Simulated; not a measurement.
Ag: pressure and energy less free atoms against volume scale

Periodic Kohn-Sham DFT of a crystal at fixed atoms, scaled to volume_scale times the given cell; pressure positive in compression, energy less spherical unpolarised free atoms, largest_vzz the field gradient of largest size among the nuclei. The results are calculated, by an electronic-structure code.

The cell before it is scaled or strained (space group P6_3/mmc, No. 194):
```
Ag
1.0
      2.8862     0.0000     0.0000
     -1.4431     2.4995     0.0000
      0.0000     0.0000    10.0000
Ag
4
Direct
  0.33333 0.66667 0.25000
  0.66667 0.33333 0.75000
  0.00000 0.00000 0.00000
  0.00000 0.00000 0.50000
```

Settings of every row: method all-electron LAPW; functional PBE; relativity scalar; k mesh 14x14x4; filling fermi-dirac; smearing width 0.08 eV; basis error target 0.5 meV/atom; nucleus gaussian.

Atom start moment: 0 on all atoms.

```csv
row,volume scale,V (Å³/atom),pressure (GPa),energy less free atoms (eV/atom)
1,0.94,16.953,6.055,-2.6865
2,0.96,17.314,3.615,-2.6974
3,0.98,17.674,1.481,-2.703
4,0.99,17.855,0.517,-2.7042
5,1,18.035,-0.384,-2.7042
6,1.01,18.215,-1.227,-2.7033
7,1.02,18.396,-2.014,-2.7015
8,1.04,18.757,-3.435,-2.6953
9,1.06,19.117,?,?
```

Question: what pressure and energy less free atoms should row 9 give?

Worked fit of pressure. Take u = (V_r/V)^(2/3) − 1 with V_r = 17.945 Å³ an atom, which is twice the finite (Eulerian) strain; such expansions in the strain, on which the Birch-Murnaghan equation of state is built, carry the rest volume and the bulk modulus. The shown rows have u = 0.03864, 0.02415, 0.0102, 0.00336, -0.00333, -0.00991, -0.01641, -0.02907. Least squares give pressure = 0.0576 + 134.527 × u + 512.38 × u² + 599 × u³ GPa; a parabola predicts inner rows, each left out in turn, worse (root mean square 0.0062 against 0.0024 GPa). The rows lie off it by 0.000, 0.001, -0.003, 0.002, 0.001, -0.001, 0.001, 0.000. The pressure vanishes at u = -0.0004, or V = 17.96 Å³ an atom, and there the bulk modulus at fixed shape and fractions is B = −V dP/dV = (2/3)(1 + u) dP/du = 89.4 GPa. Letting shape and atoms relax would as a rule lower it, by much in layered, chain or molecular crystals. The withheld row has u = -0.0413, so the fit gives 0.0576 + 134.527 × (-0.0413) + 512.38 × (-0.0413)² + 599 × (-0.0413)³ = -4.667 GPa.

The calculation gave -4.673 GPa. The fit lies 0.006 GPa (0.056 % of the column's range) above it; its largest miss of a shown row is 0.003 GPa. This row lies beyond the range of the fit.

Worked fit of energy less free atoms. Take u = (V_r/V)^(2/3) − 1 with V_r = 17.945 Å³ an atom, which is twice the finite (Eulerian) strain; such expansions in the strain, on which the Birch-Murnaghan equation of state is built, carry the rest volume and the bulk modulus. The shown rows have u = 0.03864, 0.02415, 0.0102, 0.00336, -0.00333, -0.00991, -0.01641, -0.02907. Least squares give energy less free atoms = −2.70432 + 0.0088 × u + 11.282 × u² + 10.9 × u³ eV/atom; a parabola predicts inner rows, each left out in turn, worse (root mean square 0.00011 against 4.8e-05 eV/atom). All shown rows lie on it to the printed digit. Its lowest point lies at u = -0.0004, or V = 17.96 Å³ an atom, and the curvature there gives the bulk modulus at fixed shape and fractions, B = (4/9)(1 + u)² E″(u)/V = 89.3 GPa. Letting shape and atoms relax would as a rule lower it, by much in layered, chain or molecular crystals. The withheld row has u = -0.0413, so the fit gives −2.70432 + 0.0088 × (-0.0413) + 11.282 × (-0.0413)² + 10.9 × (-0.0413)³ = -2.6862 eV/atom.

The calculation gave -2.6862 eV/atom. The fit meets it to the printed digit. This row lies beyond the range of the fit.

Run times: 9 timed runs behind this (inputs of 4 atoms) needed 52 s to 1.9 min of wall time each (median 92 s), on one thread of various AMD EPYC and Intel Xeon processors. Launch command: `dft run input.yaml --threads 1 --pin off --max-ram 4096MiB --backend cpu --events-out ev --progress --plain --runs-dir out`. The hosts were shared, so the times are rough. The program was a development build.
